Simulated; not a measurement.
Debugging a relaxation of cell and ions of SnS2, space group P-3m1 (Python API).

Notebook, run cell by cell (the value of a cell's last expression is shown):

**Cell 1**
```python
import json

import dft
import numpy as np
```

**Cell 2**
```python
def edges_and_angles(cell):
    cell = np.asarray(cell)
    a, b, c = np.linalg.norm(cell, axis=1)
    cosines = cell[1] @ cell[2] / (b * c), cell[0] @ cell[2] / (a * c), cell[0] @ cell[1] / (a * b)
    return (a, b, c, *np.degrees(np.arccos(cosines)))
```

**Cell 3**
```python
vectors = np.array([
    [3.639, 0.0, 0.0],
    [-1.8195, 3.15147, 0.0],
    [0.0, 0.0, 5.868],
])
system = (
    dft.Lattice.of(vectors)
    .atom('Sn', (0.0, 0.0, 0.0))
    .atom('S', (1 / 3, 2 / 3, 0.25))
    .atom('S', (2 / 3, 1 / 3, 0.75))
)
```

**Cell 4**
```python
system.resolved().sites[-1]
```
Output:
```text
Site(symbol='S', position=(0.6666666666666666, 0.3333333333333333, 0.75), moment=None, axis=None, held=None, saved=None)
```

**Cell 5**
```python
# a pressure is positive in compression
base = system.calculation()
base = base.functional('pbesol')
base = base.basis(420).kpoints(6, 6, 3)
base = base.occupations('fixed').relax(pressure=20)
base = base.band_table()
out = base.run(events_out='sns2.ndjson')
with open('sns2.ndjson') as stream:
    events = [json.loads(line) for line in stream]
steps = [e['data'] for e in events if e['event'] == 'relax_step']
r = out.report

r['n_iterations'], r['closed_by']
```
Output:
```text
RunWarning: iter 1: σ=0 fill of 13 bands saw a band overlap (occupied 11.6120 eV > unoccupied 11.5576 eV) — on an unconverged iterate often a transient of an unconverged empty band; one that stands at the close is told there (band_overlap_at_count); if the run fails to converge, the spectrum is likely genuinely metallic at σ=0 — use a smearing of finite width or the tetrahedron method (which not [...]
RunWarning: the bands overlap at the fill by count (13 filled at each k-point of a channel): the highest filled level, 11.370365 eV at k-index 0, stands 0.0207 eV over the lowest empty one, 11.349670 eV at k-index 15, so that a fill of the lowest levels lies lower and no gap is reported. A metal, or a carrier in a host's bands, wants a smearing of finite width or the tetrahedron method [...]
(6, 'deck_thresholds')
```

**Cell 6**
```python
for s in steps:
    flag = '' if s['accepted'] else '  (rejected)'
    print('step %2d  E = %.5f eV  largest force component = %.4f eV/A%s' % (s['step'], s['lagrangian_ev'], s['allowed_force_max_ev_ang'], flag))
```
Output:
```text
step  1  E = -7720.81676 eV  largest force component = 0.0796 eV/A
step  2  E = -7720.51530 eV  largest force component = 0.6596 eV/A
step  3  E = -7720.21368 eV  largest force component = 0.3838 eV/A
step  4  E = -7719.99807 eV  largest force component = 0.0136 eV/A
step  5  E = -7720.10520 eV  largest force component = 0.0180 eV/A
step  6  E = -7720.12136 eV  largest force component = 0.0102 eV/A
step  7  E = -7720.11897 eV  largest force component = 0.0007 eV/A
step  8  E = -7720.11579 eV  largest force component = 0.0031 eV/A
```

**Cell 7**
```python
first, last = steps[0], steps[-1]
symbols = [site.symbol for site in out.lattice.sites]
print(f'energy gained {first["lagrangian_ev"] - last["lagrangian_ev"]:.4f} eV in {len(steps) - 1} steps')
for label, vectors in (('before', first['cell_ang']), ('after', out.lattice.cell_ang)):
    print(label, 'a b c (A) {:.4f} {:.4f} {:.4f}  angles {:.2f} {:.2f} {:.2f}'.format(*edges_and_angles(vectors)), f' V = {abs(np.linalg.det(vectors)):.3f} A^3')
print('final stress xx yy zz (GPa, compression positive):', np.round(np.diag(r['stress_gpa']), 3) + 0.0)
```
Output:
```text
energy gained -0.7010 eV in 7 steps
before a b c (A) 3.6390 3.6390 5.8680  angles 90.00 90.00 120.00  V = 67.295 A^3
after a b c (A) 3.4850 3.4850 4.9768  angles 90.00 90.00 120.00  V = 52.346 A^3
final stress xx yy zz (GPa, compression positive): [19.986 19.986 19.953]
```

**Cell 8**
```python
print('relaxed fractional positions')
for site in out.lattice.sites:
    print(f'  {site.symbol:2s}', ' '.join(f'{v % 1:8.5f}' for v in np.round(site.position_frac, 5)))
```
Output:
```text
relaxed fractional positions
  Sn  0.00000  0.00000  0.00000
  S   0.33333  0.66667  0.29347
  S   0.66667  0.33333  0.70653
```

**Cell 9**
```python
change = np.array(last['positions_ang']) @ np.linalg.inv(last['cell_ang']) - np.array(first['positions_ang']) @ np.linalg.inv(first['cell_ang'])
moved = np.linalg.norm(change @ np.array(last['cell_ang']), axis=1)
print('displacement within the cell, strain taken out (A):', ' '.join(f'{s}:{d:.3f}' for s, d in zip(symbols, moved)))
```
Output:
```text
displacement within the cell, strain taken out (A): Sn:0.000 S:0.216 S:0.216
```

**Cell 10**
```python
print('%-22s %14.5f eV' % ('F = E - TS', r['free_energy_ev']))
print('%-22s %14.5f eV' % ('E', r['internal_energy_ev']))
print('%-22s %14.5f eV' % ('Harris-Foulkes', r['harris_foulkes_ev']))
print('%-22s %14.5f eV' % ('Fermi level', r['fermi_energy_ev']))
```
Output:
```text
F = E - TS                -7720.11579 eV
E                         -7720.11579 eV
Harris-Foulkes            -7720.11579 eV
Fermi level                  11.37037 eV
```

**Cell 11**
```python
# direct or indirect, as far as the mesh can tell
levels = np.array(r['eigenvalues_ev'])
filled = round(r['n_electrons'] / 2)
top, bottom = levels[:, filled - 1], levels[:, filled]
print('top of band', filled, 'at k =', r['kpoints_frac'][top.argmax()], f'{top.max():.4f} eV')
print('bottom of band', filled + 1, 'at k =', r['kpoints_frac'][bottom.argmin()], f'{bottom.min():.4f} eV')
print(f'gap by band count {bottom.min() - top.max():.3f} eV, least direct gap {(bottom - top).min():.3f} eV')
```
Output:
```text
top of band 13 at k = [0.0, 0.0, 0.0] 11.3704 eV
bottom of band 14 at k = [0.3333333333333333, 0.3333333333333333, 0.0] 11.3497 eV
gap by band count -0.021 eV, least direct gap 1.744 eV
```

No error stopped it. What is wrong with the input all the same?

The fault: fixed occupations, though the bands overlap at this level of theory. The change:

```diff
--- before
+++ after
@@
 base = base.basis(420).kpoints(6, 6, 3)
-base = base.occupations('fixed').relax(pressure=20)
+base = base.occupations('fermi_dirac', width=0.1).relax(pressure=20)
 base = base.band_table()
```

The cells in order, each with its output:

(earlier cells as before)

**Cell 5**
```python
# a pressure is positive in compression
base = system.calculation()
base = base.functional('pbesol')
base = base.basis(420).kpoints(6, 6, 3)
base = base.occupations('fermi_dirac', width=0.1).relax(pressure=20)
base = base.band_table()
out = base.run(events_out='sns2.ndjson')
with open('sns2.ndjson') as stream:
    events = [json.loads(line) for line in stream]
steps = [e['data'] for e in events if e['event'] == 'relax_step']
r = out.report

r['n_iterations'], r['closed_by']
```
Output:
```text
(6, 'deck_thresholds')
```

**Cell 6**
```python
for s in steps:
    flag = '' if s['accepted'] else '  (rejected)'
    print('step %2d  E = %.5f eV  largest force component = %.4f eV/A%s' % (s['step'], s['lagrangian_ev'], s['allowed_force_max_ev_ang'], flag))
```
Output:
```text
step  1  E = -7720.81680 eV  largest force component = 0.0798 eV/A
step  2  E = -7720.51537 eV  largest force component = 0.6596 eV/A
step  3  E = -7720.21397 eV  largest force component = 0.3894 eV/A
step  4  E = -7720.00585 eV  largest force component = 0.1376 eV/A
step  5  E = -7720.07968 eV  largest force component = 0.0093 eV/A
step  6  E = -7720.09263 eV  largest force component = 0.0432 eV/A
step  7  E = -7720.09701 eV  largest force component = 0.0019 eV/A
step  8  E = -7720.09390 eV  largest force component = 0.0043 eV/A
```

**Cell 7**
```python
first, last = steps[0], steps[-1]
symbols = [site.symbol for site in out.lattice.sites]
print(f'energy gained {first["lagrangian_ev"] - last["lagrangian_ev"]:.4f} eV in {len(steps) - 1} steps')
for label, vectors in (('before', first['cell_ang']), ('after', out.lattice.cell_ang)):
    print(label, 'a b c (A) {:.4f} {:.4f} {:.4f}  angles {:.2f} {:.2f} {:.2f}'.format(*edges_and_angles(vectors)), f' V = {abs(np.linalg.det(vectors)):.3f} A^3')
print('final stress xx yy zz (GPa, compression positive):', np.round(np.diag(r['stress_gpa']), 3) + 0.0)
```
Output:
```text
energy gained -0.7229 eV in 7 steps
before a b c (A) 3.6390 3.6390 5.8680  angles 90.00 90.00 120.00  V = 67.295 A^3
after a b c (A) 3.4890 3.4890 4.9415  angles 90.00 90.00 120.00  V = 52.095 A^3
final stress xx yy zz (GPa, compression positive): [19.999 19.999 19.979]
```

**Cell 8**
```python
print('relaxed fractional positions')
for site in out.lattice.sites:
    print(f'  {site.symbol:2s}', ' '.join(f'{v % 1:8.5f}' for v in np.round(site.position_frac, 5)))
```
Output:
```text
relaxed fractional positions
  Sn  0.00000  0.00000  0.00000
  S   0.33333  0.66667  0.29632
  S   0.66667  0.33333  0.70368
```

**Cell 9**
```python
change = np.array(last['positions_ang']) @ np.linalg.inv(last['cell_ang']) - np.array(first['positions_ang']) @ np.linalg.inv(first['cell_ang'])
moved = np.linalg.norm(change @ np.array(last['cell_ang']), axis=1)
print('displacement within the cell, strain taken out (A):', ' '.join(f'{s}:{d:.3f}' for s, d in zip(symbols, moved)))
```
Output:
```text
displacement within the cell, strain taken out (A): Sn:0.000 S:0.229 S:0.229
```

**Cell 10**
```python
print('%-22s %14.5f eV' % ('F = E - TS', r['free_energy_ev']))
print('%-22s %14.5f eV' % ('E', r['internal_energy_ev']))
print('%-22s %14.5f eV' % ('Harris-Foulkes', r['harris_foulkes_ev']))
print('%-22s %14.5f eV' % ('Fermi level', r['fermi_energy_ev']))
```
Output:
```text
F = E - TS                -7720.09390 eV
E                         -7720.08296 eV
Harris-Foulkes            -7720.09390 eV
Fermi level                  11.52046 eV
```

**Cell 11**
```python
# direct or indirect, as far as the mesh can tell
levels = np.array(r['eigenvalues_ev'])
filled = round(r['n_electrons'] / 2)
top, bottom = levels[:, filled - 1], levels[:, filled]
print('top of band', filled, 'at k =', r['kpoints_frac'][top.argmax()], f'{top.max():.4f} eV')
print('bottom of band', filled + 1, 'at k =', r['kpoints_frac'][bottom.argmin()], f'{bottom.min():.4f} eV')
print(f'gap by band count {bottom.min() - top.max():.3f} eV, least direct gap {(bottom - top).min():.3f} eV')
```
Output:
```text
top of band 13 at k = [0.0, 0.0, 0.0] 11.4558 eV
bottom of band 14 at k = [0.3333333333333333, 0.3333333333333333, 0.0] 11.3466 eV
gap by band count -0.109 eV, least direct gap 1.708 eV
```

Absolute energies stand on the zero of these potentials, so only differences at equal settings mean something. A total without «per atom» is that of the cell as typed. The computed bands are complete only to about 4.1 eV above the Fermi level. Part of the cell is held or a pressure is applied, so the end point needn't be the zero-pressure lattice. At a fixed pressure a relaxation lowers the enthalpy F + PV, while F alone can rise. The mesh is modest for a metal, so energies can be off by several to tens of meV an atom and pressures by half a GPa or more; differences at equal mesh fare better. Only differences from the Fermi energy are physical; the zero of the scale is a convention. Energies along a relaxation are free energies. Rows at an unchanged volume are solved on a plane-wave basis chosen afresh for that cell, so the energy jumps there and such rows are no steps of the walk. A gap by band count of zero or less means overlapping bands, a metal. Symmetry holds the cell in this phase, whether or not it is the stable one at this pressure. Semilocal functionals can close the gap of narrow semiconductors, so an overlap this small needn't be real. The starting cell is as deposited in a crystallographic database; the results hold for this polymorph, which needn't be the stable one. Gaps and levels are Kohn-Sham values on a finite set of k-points, without spin-orbit coupling. Wall time of the script: 12 s on 1 thread of Arm Neoverse V1, with other jobs on the host, peak memory 0.4 GiB.
